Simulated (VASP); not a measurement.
# H11Cl4O4 (a cell with a defect) in VASP: further runs

One crystal, H11Cl4O4 (a cell with a defect), is run at these levels: PBE; tasks: single point.

All numbers are computed with VASP 6.6.1; they aren't measurements. Logs are shortened: lines on timing, memory, paths and dates and some standing lists are left out, and cuts for length are marked.

## Step 1: The crystal as given

The cell holds a defect, 19 atoms: a = 6.528 Å, b = 6.528 Å, c = 6.528 Å, α = 94.19°, β = 94.19°, γ = 94.19°.

## Step 2: Single point, PBE

INCAR reads:

```
  ALGO = Fast
  EDIFF = 1E-7
  ENCUT = 520
  GGA = PE
  ISIF = 2
  ISMEAR = -1
  LASPH = T
  LCHARG = F
  LREAL = Auto
  LWAVE = F
  NBANDS = 46
  NELECT = 64.0
  NELM = 100
  PREC = Accurate
  SIGMA = 0.05
```

KPOINTS reads:

```
k-points
0
Gamma
  2 2 2
```

POSCAR reads:

```
H11Cl4O4
1.0
   -4.7818700000     -2.7608140000      3.4831940000
    4.7818700000     -2.7608140000      3.4831940000
    0.0000000000      5.5216280000      3.4831940000
H Cl O
11 4 4
Direct
    0.2776745235      0.4953299595      0.4657723408
    0.4790918169      0.3230859029      0.4772801571
    0.4715787501      0.4526112750      0.3047682241
    0.8275500620      0.9542369021      0.4790403112
    0.9987136392      0.7692009172      0.4590644749
    0.9995002644      0.9541623526      0.2805511535
    0.7640113884      0.3760041862      1.0204727588
    1.0187104148      0.3367805422      0.9844303910
    0.2785723922      0.9548350258      0.9695706533
    0.4693884378      0.7930275162      0.9347054237
    0.4840815970      0.9517647418      0.7894962634
    0.0334575125      0.0172295515      0.0298711822
    0.5034086912      0.5258057869     -0.0119584768
    0.5171309515      0.0212370857      0.5361342731
    0.0317330386      0.5240299851      0.5095523162
    0.4381965500      0.4627267024      0.4590641615
    0.9602247046      0.9156814610      0.4323775533
    0.8974541103      0.4208623167      0.9512097607
    0.4323866122      0.9363735462      0.9396671069
```

Potentials or basis: VASP PAW PBE potentials, release 64 (H, Cl, O).

Command:

```sh
> cat potpaw_PBE.64/H/POTCAR potpaw_PBE.64/Cl/POTCAR potpaw_PBE.64/O/POTCAR > POTCAR
> mpirun -np 1 vasp_std > vasp.out
```

OUTCAR:

```text
EDIFF = 1E-7
   ENCUT = 520
   GGA = PE
   ISIF = 2
   ISMEAR = -1
   LASPH = T
   LREAL = Auto
   NELECT = 64.0
   NELM = 100
   PREC = Accurate

 ion  position               nearest neighbor table
   1  0.278  0.495  0.466-  16 1.09  15 1.67
   2  0.479  0.323  0.477-  16 0.98
   3  0.472  0.453  0.305-  16 1.04
   4  0.828  0.954  0.479-  17 0.98
   5  0.999  0.769  0.459-  17 1.03  15 1.68
   6  1.000  0.954  0.281-  17 1.08  12 1.74
   7  0.764  0.376  0.020-  18 1.04
   8  0.019  0.337  0.984-  18 1.02
   9  0.279  0.955  0.970-  19 1.05  12 1.75
  10  0.469  0.793  0.935-  19 0.98
  11  0.484  0.952  0.789-  19 1.07  14 1.77
  12  0.033  0.017  0.030-   6 1.74   9 1.75
  13  0.503  0.526  0.988-
  14  0.517  0.021  0.536-  11 1.77
  15  0.032  0.524  0.510-   1 1.67   5 1.68
  16  0.438  0.463  0.459-   2 0.98   3 1.04   1 1.09
  17  0.960  0.916  0.432-   4 0.98   5 1.03   6 1.08
  18  0.897  0.421  0.951-   8 1.02   7 1.04
  19  0.432  0.936  0.940-  10 0.98   9 1.05  11 1.07

  LATTYP: Found a trigonal (rhomboedric) cell.
 ALAT       =     6.5284772406
 COS(alpha) =    -0.0730049790

  Lattice vectors:

 A1 = (  -4.7818700000,  -2.7608140000,   3.4831940000)
 A2 = (   4.7818700000,  -2.7608140000,   3.4831940000)
 A3 = (   0.0000000000,   5.5216280000,   3.4831940000)

Analysis of symmetry for initial positions (statically):
=====================================================================
 Subroutine PRICEL returns:
 Original cell was already a primitive cell.

 Routine SETGRP: Setting up the symmetry group for a
 trigonal (rhombohedral) supercell.

 Subroutine GETGRP returns: Found  1 space group operations
 (whereof  1 operations were pure point group operations)
 out of a pool of 12 trial point group operations.

The static configuration has the point symmetry C_1 .

Analysis of symmetry for dynamics (positions and initial velocities):
=====================================================================
 Subroutine PRICEL returns:
 Original cell was already a primitive cell.

 Routine SETGRP: Setting up the symmetry group for a
 trigonal (rhombohedral) supercell.

 Subroutine GETGRP returns: Found  1 space group operations
 (whereof  1 operations were pure point group operations)
 out of a pool of 12 trial point group operations.

The dynamic configuration has the point symmetry C_1 .

 Subroutine INISYM returns: Found  1 space group operations
 (whereof  1 operations are pure point group operations),
 and found     1 'primitive' translations

----------------------------------------------------------------------------------------

                                     Primitive cell

  volume of cell :     275.9077

  direct lattice vectors                    reciprocal lattice vectors
    -4.781870000 -2.760814000  3.483194000    -0.104561605 -0.060368669  0.095697608
     4.781870000 -2.760814000  3.483194000     0.104561605 -0.060368669  0.095697608
     0.000000000  5.521628000  3.483194000     0.000000000  0.120737338  0.095697608

  length of vectors
     6.528477241  6.528477241  6.528477327     0.154063420  0.154063420  0.154063419

  position of ions in fractional coordinates (direct lattice)
     0.277674523  0.495329959  0.465772341
     0.479091817  0.323085903  0.477280157
     0.471578750  0.452611275  0.304768224
     0.827550062  0.954236902  0.479040311
     0.998713639  0.769200917  0.459064475
     0.999500264  0.954162353  0.280551153
[... 11 lines left out ...]
     0.897454110  0.420862317  0.951209761
     0.432386612  0.936373546  0.939667107

  ion indices of the primitive-cell ions
   primitive index   ion index
                 1           1
                 2           2
                 3           3
                 4           4
                 5           5
                 6           6
[... 11 lines left out ...]
                18          18
                19          19

----------------------------------------------------------------------------------------

 KPOINTS: k-points

Automatic generation of k-mesh.
 Grid dimensions read from file:
 generate k-points for:    2    2    2

 Generating k-lattice:

  Cartesian coordinates                     Fractional coordinates (reciprocal lattice)
    -0.052280802 -0.030184335  0.047848804     0.500000000 -0.000000000  0.000000000
     0.052280802 -0.030184335  0.047848804    -0.000000000  0.500000000  0.000000000
     0.000000000  0.060368669  0.047848804     0.000000000  0.000000000  0.500000000

  Length of vectors
     0.077031710  0.077031710  0.077031709

  Shift w.r.t. Gamma in fractional coordinates (k-lattice)
     0.000000000  0.000000000  0.000000000

 Subroutine IBZKPT returns following result:
 ===========================================

 Found      8 irreducible k-points:

 Following reciprocal coordinates:
            Coordinates               Weight
  0.000000  0.000000  0.000000      1.000000
  0.500000  0.000000 -0.000000      1.000000
  0.000000  0.500000 -0.000000      1.000000
 -0.000000 -0.000000  0.500000      1.000000
  0.500000  0.500000 -0.000000      1.000000
  0.500000 -0.000000  0.500000      1.000000
 -0.000000  0.500000  0.500000      1.000000
  0.500000  0.500000  0.500000      1.000000
   k-points           NKPTS =      8   k-points in BZ     NKDIM =      8   number of bands    NBANDS=     46
   number of dos      NEDOS =    301   number of ions     NIONS =     19
   total plane-waves  NPLWV = 125000
   dimension x,y,z NGX =    50 NGY =   50 NGZ =   50
   dimension x,y,z NGXF=   100 NGYF=  100 NGZF=  100
   ions per type =              11   4   4
   NGX,Y,Z   is equivalent  to a cutoff of  12.73, 12.73, 12.73 a.u.
   NGXF,Y,Z  is equivalent  to a cutoff of  25.46, 25.46, 25.46 a.u.
 SYSTEM =  unknown system
   PREC   = accura    normal or accurate (medium, high low for compatibility)
   ISTART =      0    job   : 0-new  1-cont  2-samecut
   ICHARG =      2    charge: 1-file 2-atom 10-const
   ISPIN  =      1    spin polarized calculation?
   LNONCOLLINEAR =      F non collinear calculations
   LSORBIT =      F    spin-orbit coupling
   LASPH  =      T    aspherical Exc in radial PAW
   ENCUT  =  520.0 eV  38.22 Ry    6.18 a.u.  12.14 12.14 12.14*2*pi/ulx,y,z
   NELM   =    100;   NELMIN=  2; NELMDL= -5     # of ELM steps
   EDIFF  = 0.1E-06   stopping-criterion for ELM
   LREAL  =      T    real-space projection
   EDIFFG = 0.1E-05   stopping-criterion for IOM
   NSW    =      0    number of steps for IOM
   IBRION =     -1    ionic relax: 0-MD 1-quasi-New 2-CG
   NFREE  =      0    steps in history (QN), initial steepest desc. (CG)
   ISIF   =      2    stress and relaxation
   ISYM   =      2    0-nonsym 1-usesym 2-fastsym
   POTIM  = 0.5000    time-step for ionic-motion
   TEBEG  =    0.0;   TEEND  =   0.0 temperature during run
   PSTRESS=    0.0 pullay stress
   NELECT =      64.0000    total number of electrons
   NUPDOWN=      -1.0000    fix difference up-down
   EMIN   =  10.00;   EMAX   =-10.00  energy-range for DOS
   EFERMI =   0.00;   METHOD = LEGACY
   ISMEAR =    -1;   SIGMA  =   0.05  broadening in eV -4-tet -1-fermi 0-gaus
   EFERMI_NEDOS =   21; number of points for ismear=-14 and -15
   IALGO  =     68    algorithm
   IMIX   =      4    mixing-type and parameters
     AMIX     =   0.40;   BMIX     =  1.00
     AMIX_MAG =   1.60;   BMIX_MAG =  1.00
  volume/ion in A,a.u.               =      14.52        98.00
  Fermi-wavevector in a.u.,A,eV,Ry     =   1.005882  1.900841 13.766346  1.011798
  Thomas-Fermi vector in A             =   2.138589
   LORBIT       =      0    0 simple, 1 ext, 2 COOP (PROOUT), +10 PAW based schemes
   GGA     = PE    functional components
   LHFCALC =     F    Hartree Fock is set to
   AEXX    =    0.0000 exact exchange contribution
   IVDW    =     0    specifies the selected vdW correction
   LEPSILON=     F    determine dielectric tensor
   LRPA    =     F    only Hartree local field effects (RPA)
 non-spin polarized calculation
 RMM-DIIS sequential band-by-band and
  energy-cutoff  :      520.00
  volume of cell :      275.91
 maximum number of plane-waves:      7454
 NGX is ok and might be reduce to    50
   NGX = 25   NGY = 25   NGZ = 25

 number of electron      64.0000007 magnetization

 Free energy of the ion-electron system (eV)
  ---------------------------------------------------
  ext. energy  EPLUGINS =         0.00000000
  ---------------------------------------------------
  free energy    TOTEN  =       -80.13999764 eV

  energy without entropy =      -80.13999764  energy(sigma->0) =      -80.13999764

 E-fermi :  -0.4957     XC(G=0):  -6.9872

 val. band max:       -1.6397295046   @ k =   0.5000   0.0000  -0.0000
 cond. band min:       2.4044522675   @ k =   0.0000   0.0000   0.0000
 fundamental gap:      4.0441817722
 Fermi energy:        -0.4957394159

 k-point     1 :       0.0000    0.0000    0.0000
  band No.  band energies     occupation
      1     -23.8765      2.00000
      2     -23.2962      2.00000
      3     -23.2713      2.00000
      4     -19.3076      2.00000
      5     -15.7511      2.00000
      6     -15.6990      2.00000
[... 36 lines left out ...]
     43       6.9647      0.00000
     44       7.2635      0.00000

 k-point     2 :       0.5000    0.0000   -0.0000
  band No.  band energies     occupation
      1     -23.8759      2.00000
      2     -23.2886      2.00000
      3     -23.2785      2.00000
      4     -19.3065      2.00000
      5     -15.7540      2.00000
      6     -15.6591      2.00000
[... 36 lines left out ...]
     43       6.8980      0.00000
     44       7.2435      0.00000

 k-point     3 :       0.0000    0.5000   -0.0000
  band No.  band energies     occupation
      1     -23.8758      2.00000
      2     -23.2962      2.00000
      3     -23.2708      2.00000
      4     -19.3072      2.00000
      5     -15.7736      2.00000
      6     -15.6533      2.00000
[... 224 lines left out ...]
     43       7.1518      0.00000
     44       7.2170      0.00000

 k-point     8 :       0.5000    0.5000    0.5000
  band No.  band energies     occupation
      1     -23.8752      2.00000
      2     -23.2894      2.00000
      3     -23.2764      2.00000
      4     -19.3049      2.00000
      5     -15.7923      2.00000
      6     -15.7495      2.00000
[... 36 lines left out ...]
     43       7.0186      0.00000
     44       7.3027      0.00000
 [bands above 44 left out]

------------------------ aborting loop because EDIFF is reached ----------------------------------------

  FORCE on cell =-STRESS in cart. coord.  units (eV):
  Direction    XX          YY          ZZ          XY          YZ          ZX
  --------------------------------------------------------------------------------------
  -------------------------------------------------------------------------------------
  Total       11.4946263      6.0931969      4.9582995     -4.8792660     -1.7891918      1.3549551
  in kB       66.7485152     35.3827812     28.7925090    -28.3335669    -10.3897155      7.8681326
  external PRESSURE =      43.6412685 kB  Pullay stress =       0.0000000 kB

 VOLUME and BASIS-vectors are now :
 -----------------------------------------------------------------------------
  energy-cutoff  :      520.00
  volume of cell :      275.91
      direct lattice vectors                 reciprocal lattice vectors
    -4.781870000 -2.760814000  3.483194000    -0.104561605 -0.060368669  0.095697608
     4.781870000 -2.760814000  3.483194000     0.104561605 -0.060368669  0.095697608
     0.000000000  5.521628000  3.483194000     0.000000000  0.120737338  0.095697608

 POSITION                                       TOTAL-FORCE (eV/Angst)
 -----------------------------------------------------------------------------------
      1.04080      0.43770      4.31490        -0.028483      0.627518     -0.321391
     -0.74600      0.42070      4.45660        -0.706063      1.965216     -0.088280
     -0.09070     -0.86870      4.28070         1.340194     -0.068388      0.671422
      0.60580     -2.27410      7.87490         0.561277      0.178065     -0.389525
     -1.09750     -2.34610      7.75700        -0.262819      0.528092     -0.312314
     -0.21680     -3.84460      7.78220         0.440875      0.610208     -0.070066
[... 11 lines left out ...]
     -2.27900      1.61260      7.90520        -0.513090      1.016939      0.089092
      2.41000      1.40960      8.04070        -0.021498     -1.735983      0.836169
 -----------------------------------------------------------------------------------
    total drift:                               -0.002694      0.001268      0.003288

  FREE ENERGIE OF THE ION-ELECTRON SYSTEM (eV)
  ---------------------------------------------------
  free  energy   TOTEN  =       -80.1399976368 eV

  energy  without entropy=      -80.1399976367  energy(sigma->0) =      -80.13999764
```

It took 1.7 min on 1 thread of Intel Xeon Platinum 8559C (Emerald Rapids), shared host; peak memory 0.37 GiB.

What came out:

* Free energy: -80.1400 eV
* Largest force: 3.029 eV/Å
* Band gap on the k mesh: 4.04 eV, indirect (least direct gap 4.11 eV)

Forces in eV/Å, atoms in the order of the input:
```
H   -0.028  0.628 -0.321
H   -0.706  1.965 -0.088
H    1.340 -0.068  0.671
H    0.561  0.178 -0.390
H   -0.263  0.528 -0.312
H    0.441  0.610 -0.070
H   -1.421 -2.080  1.046
H    1.843  0.448 -0.674
H   -0.033 -0.292 -0.215
H   -1.301  2.003 -0.412
H    1.703  0.078  0.334
Cl  -0.317  0.264 -0.232
Cl   0.117  1.139 -0.451
Cl  -0.319 -0.606 -0.084
Cl  -0.559  0.323 -0.349
O   -0.780 -2.911 -0.305
O    0.254 -1.488  0.926
O   -0.513  1.017  0.089
O   -0.021 -1.736  0.836
```

Levels at points of the mesh, in eV from the valence-band top:
```
           k point  band 28  band 29  band 30  band 31  band 32  band 33  band 34  band 35  band 36  band 37
(0.00, 0.00, 0.00)    -1.42    -1.01    -0.91    -0.73    -0.06     4.04     5.85     6.38     6.93     7.13
(0.50, 0.00, 0.00)    -1.44    -1.12    -0.99    -0.81     0.00     5.02     5.70     6.99     7.16     7.37
(0.00, 0.50, 0.00)    -1.45    -1.13    -0.99    -0.74    -0.09     5.13     5.45     6.43     7.19     7.51
(0.00, 0.00, 0.50)    -1.45    -1.14    -0.96    -0.76    -0.10     5.14     5.64     6.50     6.95     7.44
(0.50, 0.50, 0.00)    -1.48    -1.12    -1.08    -0.79    -0.04     5.66     6.15     6.52     6.76     7.49
(0.50, 0.00, 0.50)    -1.48    -1.11    -0.93    -0.90    -0.08     5.74     6.35     6.51     6.99     7.37
(0.00, 0.50, 0.50)    -1.44    -1.13    -1.04    -0.75    -0.16     5.64     6.28     6.51     6.90     7.40
(0.50, 0.50, 0.50)    -1.53    -1.09    -0.99    -0.81    -0.16     5.70     6.52     6.66     6.91     7.40
```

Caveat: the k mesh is coarse (spacing up to 0.48 Å⁻¹), so the values aren't converged; the cell carries a net charge on a neutralising background, which shifts energy and pressure; the cell is charged against a uniform background, so pressure and absolute levels hang on convention.

## Step 3: Single point, PBE

INCAR reads:

```
  PREC = Accurate
  ENCUT = 520
  EDIFF = 1E-6
  ISMEAR = -1
  SIGMA = 0.05
  LREAL = Auto
  LASPH = True
  NELM = 100
  ALGO = Fast
  ISIF = 2
  LWAVE = False
  LCHARG = True
  GGA = PE
  LELF = True
  LVHAR = True
  NELECT = 64.0
  NBANDS = 46
```

KPOINTS reads:

```
Automatic mesh
0
Gamma
  2 2 2
```

POSCAR reads:

```
H11Cl4O4
1.0
   -4.7818700000     -2.7608140000      3.4831940000
    4.7818700000     -2.7608140000      3.4831940000
    0.0000000000      5.5216280000      3.4831940000
H Cl O
11 4 4
Direct
    0.2707439919      0.4807664308      0.4659641135
    0.4795406964      0.3117193211      0.4754796473
    0.4362373999      0.4933907729      0.2903727803
    0.8138151690      0.9486996389      0.4571433564
    1.0030939732      0.7730793555      0.4740602214
    0.9929160733      0.9601464665      0.2895056318
    0.7664202793      0.3638999264      1.0375751225
    0.9983838945      0.3217448391      0.9674555927
    0.2895793255      0.9587945070      0.9787200359
    0.4500389826      0.7700602295      0.9398436450
    0.4633983576      0.9770676962      0.8058056153
    0.0448830330      0.0071572060      0.0423558813
    0.4639949524      0.5266273535     -0.0196456678
    0.5246084735      0.0351974272      0.5399892872
    0.0427504002      0.5144277984      0.5050078295
    0.4580062606      0.4686715443      0.4412620802
    0.9630129535      0.9226103495      0.4300099922
    0.8913849608      0.4202512830      0.9510571347
    0.4435404197      0.9350636104      0.9498048957
```

Potentials or basis: VASP PAW PBE potentials, release 64 (H, Cl, O).

Command:

```sh
> cat potpaw_PBE.64/H/POTCAR potpaw_PBE.64/Cl/POTCAR potpaw_PBE.64/O/POTCAR > POTCAR
> mpirun -np 1 vasp_std > vasp.out
```

Wall time 1.8 min (1 thread of Intel Xeon Platinum 8559C (Emerald Rapids), shared host); peak memory 0.36 GiB.

Results (log left out):

* Free energy: -80.5738 eV
* Largest force: 3.757 eV/Å
* Band gap on the k mesh: 4.44 eV, indirect (least direct gap 4.46 eV)

Forces on the atoms (eV/Å):
```
H   -0.528 -0.167  0.865
H    1.002 -1.235  0.356
H   -1.020 -0.278  0.018
H   -0.508 -0.170  0.339
H    0.482 -0.610 -0.220
H   -0.330 -1.329 -0.502
H   -1.133 -3.411  1.093
H    0.587  0.227 -0.123
H   -0.280 -0.104  0.355
H    0.004  0.217  0.410
H    0.004 -0.218  0.208
Cl   0.262 -0.510 -0.525
Cl  -0.426  0.833 -0.586
Cl  -0.097 -0.593 -0.155
Cl  -0.073  0.240 -0.171
O    0.277  1.413 -1.129
O    0.690  3.029  0.594
O    0.692  2.878 -0.777
O    0.395 -0.211 -0.051
```

Levels at points of the mesh, in eV from the valence-band top:
```
           k point  band 29  band 30  band 31  band 32  band 33  band 34  band 35  band 36
(0.00, 0.00, 0.00)    -0.94    -0.81    -0.64    -0.02     4.44     6.42     6.46     7.43
(0.50, 0.00, 0.00)    -0.93    -0.89    -0.74    -0.01     5.61     5.89     6.74     7.55
(0.00, 0.50, 0.00)    -1.05    -0.88    -0.67     0.00     5.61     5.87     6.98     7.44
(0.00, 0.00, 0.50)    -1.02    -0.86    -0.62    -0.07     5.47     5.90     6.84     7.36
(0.50, 0.50, 0.00)    -1.12    -0.90    -0.63    -0.02     6.29     6.68     6.76     7.07
(0.50, 0.00, 0.50)    -0.97    -0.89    -0.70    -0.10     6.18     6.51     6.75     7.08
(0.00, 0.50, 0.50)    -1.02    -0.94    -0.64    -0.07     6.20     6.42     6.88     7.11
(0.50, 0.50, 0.50)    -0.98    -0.91    -0.61    -0.14     6.29     6.74     6.91     7.22
```

Caveat: the k mesh is coarse (spacing up to 0.48 Å⁻¹), so the values aren't converged; the cell carries a net charge on a neutralising background, which shifts energy and pressure; the cell is charged against a uniform background, so pressure and absolute levels hang on convention. A hybrid or GW would open this gap; PBE tends to underestimate it.
